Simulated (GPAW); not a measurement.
The system is CoPd3.

```
Pd Co
1.0
     3.85037    0.00000    0.00000
     0.00000    3.85037    0.00000
     0.00000    0.00000    3.85037
Pd Co
3 1
Direct
  0.50000 0.50000 0.00000
  0.50000 0.00000 0.50000
  0.00000 0.50000 0.50000
  0.00000 0.00000 0.00000
```

The cell comes from a database or a generator and needn't be the stable form of this composition.

Base run:

```yaml
Program: GPAW 26.7.0
Functional: PBEsol
Potentials_or_basis: PAW data sets generated in the run's folder for this functional
Cutoff: 600 eV
Basis: pw
k_mesh: 6 × 6 × 6
Occupations: fermi-dirac, width 0.05 eV
Spin: collinear spin, ferromagnetic start
Starting_moments: "[0.0, 0.0, 0.0, 2.0] μB"
```

Its results: pressure -7.2 GPa; net moment 2.76 μB per cell; site moments Pd +0.28; Co +1.96 μB.

Problem. The run is repeated on the same cell with these changes: functional from PBEsol to LDA; potentials or basis from PAW data sets generated in the run's folder for this functional to the program's PAW data sets (release 1.2.1) made for this functional. What comes out?

Solution. Pressure -13.4 GPa; net moment 2.65 μB per cell; site moments Pd +0.26; Co +1.88 μB.

Wall-clock times with 4 atoms in the input: LDA band structure, 5.2 min; PBEsol band structure, 5.4 min. They ran on one thread of Arm Neoverse V2. This isn't a like-for-like benchmark. The hosts were shared with other jobs, which can slow a run.
